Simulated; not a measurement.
A plane-wave DFT run (scalar-relativistic PAW potentials unless the input names others): input and command.

```yaml
crystal:
  lattice:
    - [5.6423042696, 0.0, 0.0]
    - [0.0, 5.6423042696, 0.0]
    - [0.0, 0.0, 5.4393599037]
  atoms:
    - { symbol: Cs, position: [0.0, 0.0, 0.0] }
    - { symbol: Ge, position: [0.5, 0.5, 0.5] }
    - { symbol: Br, position: [0.5, 0.5, 0.0] }
    - { symbol: Br, position: [0.5, 0.0, 0.5] }
    - { symbol: Br, position: [0.0, 0.5, 0.5] }
basis:
  ecutwfc: "80 eV"
kpoints:
  mp_grid: { grid: [6, 6, 6] }
hamiltonian:
  xc: pbe
scf:
  occupations: { method: gaussian, width: 0.02 }
  max_iter: 75
output:
  forces: true
  eigenvalues: true
  stress: true
```

```bash
dft run input.yaml --threads 1 --pin off --max-ram 2560MiB --backend cpu --events-out ev --progress --plain --runs-dir out
```

Abridged log:
```
Basis set: ecut = 80 eV, 255 PW (Γ), exchange–correlation on 36×36×32 points (8 copies of the dense FFT grid, shifted against one another)
Bands: 27, of which v1, the nominal top of the filled ones, is band 22 counted from 1 (21 counted from 0)
Symmetry: 16 space group operations
k-points: 40 of 216
SCF iter   1: F=—  HF=-18009.411245 eV  |F-HF|=—  |Δ(HF+E_count)|=         —  Δρ=6.71e-1  dr2=4.29e2  ethr=1.77e-3  ⟨swp⟩=6.6  Hψ=4898  notcnv=0
SCF iter   2: F=—  HF=-17741.435363 eV  |F-HF|=—  |Δ(HF+E_count)|=    2.68e2  Δρ=1.79e-1  dr2=4.15e1  ethr=1.77e-3  ⟨swp⟩=4.4  Hψ=5766  notcnv=0  defer=38
SCF iter   3: F=—  HF=-17743.019573 eV  |F-HF|=—  |Δ(HF+E_count)|=    1.58e0  Δρ=1.23e-1  dr2=9.31e1  ethr=1.77e-3  ⟨swp⟩=4.0  Hψ=3468  notcnv=0  defer=28
SCF iter   4: F=—  HF=-17732.959101 eV  |F-HF|=—  |Δ(HF+E_count)|=    1.01e1  Δρ=3.42e-2  dr2=5.11e0  ethr=1.77e-3  ⟨swp⟩=3.0  Hψ=2684  notcnv=0  defer=36
SCF iter   5: F=—  HF=-17732.737787 eV  |F-HF|=—  |Δ(HF+E_count)|=   2.21e-1  Δρ=1.31e-2  dr2=9.31e-1  ethr=1.77e-3  ⟨swp⟩=2.4  Hψ=2242  notcnv=0  defer=22
SCF iter   6: F=—  HF=-17732.615018 eV  |F-HF|=—  |Δ(HF+E_count)|=   1.23e-1  Δρ=7.34e-3  dr2=1.94e-1  ethr=1.77e-3  ⟨swp⟩=1.3  Hψ=1412  notcnv=0  defer=20
SCF iter   7: F=—  HF=-17732.577233 eV  |F-HF|=—  |Δ(HF+E_count)|=   3.78e-2  Δρ=5.99e-3  dr2=5.58e-2  ethr=4.41e-4  ⟨swp⟩=2.4  Hψ=1943  notcnv=0  defer=24
SCF iter   8: F=—  HF=-17732.566573 eV  |F-HF|=—  |Δ(HF+E_count)|=   1.07e-2  Δρ=1.52e-3  dr2=6.83e-3  ethr=1.27e-4  ⟨swp⟩=2.1  Hψ=1437  notcnv=0  defer=20
   ...
SCF iter  11: F=—  HF=-17732.565774 eV  |F-HF|=—  |Δ(HF+E_count)|=   5.53e-5  Δρ=1.44e-4  dr2=9.07e-5  ethr=1.53e-6  ⟨swp⟩=1.0  Hψ=1060  notcnv=0  defer=20
SCF iter  12: F=—  HF=-17732.010510 eV  |F-HF|=—  |Δ(HF+E_count)|=   5.55e-1  Δρ=4.17e-4  dr2=3.63e-4  ethr=2.06e-7  ⟨swp⟩=2.4  Hψ=2209  notcnv=0  defer=20
SCF iter  13: F=—  HF=-17732.010503 eV  |F-HF|=—  |Δ(HF+E_count)|=   6.59e-6  Δρ=3.98e-4  dr2=3.29e-4  ethr=2.06e-7  ⟨swp⟩=1.0  Hψ=1061  notcnv=0  defer=20
SCF iter  14: F=—  HF=-17732.010484 eV  |F-HF|=—  |Δ(HF+E_count)|=   1.92e-5  Δρ=3.55e-4  dr2=2.62e-4  ethr=2.06e-7  ⟨swp⟩=1.0  Hψ=1061  notcnv=0  defer=20
SCF iter  15: F=—  HF=-17732.010456 eV  |F-HF|=—  |Δ(HF+E_count)|=   2.84e-5  Δρ=2.71e-4  dr2=1.54e-4  ethr=2.06e-7  ⟨swp⟩=1.0  Hψ=1061  notcnv=0  defer=20
SCF iter  16: F=—  HF=-17732.010422 eV  |F-HF|=—  |Δ(HF+E_count)|=   3.39e-5  Δρ=1.03e-4  dr2=2.22e-5  ethr=2.06e-7  ⟨swp⟩=2.2  Hψ=1412  notcnv=0  defer=20
SCF iter  17: F=—  HF=-17732.010416 eV  |F-HF|=—  |Δ(HF+E_count)|=   5.31e-6  Δρ=1.84e-5  dr2=6.86e-7  ethr=5.05e-8  ⟨swp⟩=2.1  Hψ=1440  notcnv=0  defer=20
SCF iter  18: F=-17732.010416 eV  HF=-17732.010416 eV  |F-HF|=3.53e-8  |Δ(HF+E_count)|=   1.37e-7  Δρ=5.37e-6  dr2=5.68e-8  ethr=2.27e-10  ⟨swp⟩=5.6  Hψ=4091  notcnv=0
SCF 1 converged in 18 iterations: F = -17732.010416 eV  dr2 = 5.68e-8
SCF converged after 18 iterations
Free energy (F): -17732.010416 eV
Harris-Foulkes:  -17732.010416 eV  (|F-HF|=3.53e-8)
Internal energy: -17732.008833 eV  (E = F + TS)
E sigma→0 (E₀):  -17732.009625 eV
Entropy (-TS):   -0.001583 eV (-0.317 meV/atom)
Fermi energy:    1.269474 eV
--- Forces (eV/Å), atoms counted from 1 ---
  atom   1  Cs     0.00000000     0.00000000     0.00000000
  atom   2  Ge     0.00000000     0.00000000     0.00000000
  atom   3  Br     0.00000000     0.00000000     0.00000000
  atom   4  Br     0.00000000     0.00000000     0.00000000
  atom   5  Br     0.00000000     0.00000000     0.00000000
--- Stress (GPa, compression-positive) ---
       -9.793696       0.000000       0.000000
        0.000000      -9.793696       0.000000
        0.000000       0.000000     -13.876002
  P = ⅓ Tr σ = -11.1545 GPa (-111.545 kbar)
```

What is wrong with this input?

The fault is a cutoff far too low (basis.ecutwfc: 420 → "80 eV", the first being the value of the sound run). Setting it back cures it. The log, from which this was withheld above, says: «Warning: basis.ecutwfc = 80 eV is below the records' recommended 420 eV, and the density's cutoff is lower with it unless basis.ecutrho_ratio is high enough to keep the records' density cutoff: compare with a run at a higher cutoff» The run converged all the same, with an energy at zero smearing 117.8 eV/atom above the reference's, pressure -11.15 GPa, largest force 0.000 eV/Å, no gap on the mesh, so convergence alone doesn't show that an input is right. A reference run on usual settings, whose relaxation ended at this geometry, converged, and the end of its own relaxation has pressure 0.52 GPa, largest force 0.000 eV/Å, gap on the mesh 0.57 eV (its cell was held, or driven to that pressure on purpose).

It took 2.3 s on 1 thread of Arm Neoverse V2, on a shared host, peak memory 0.29 GiB.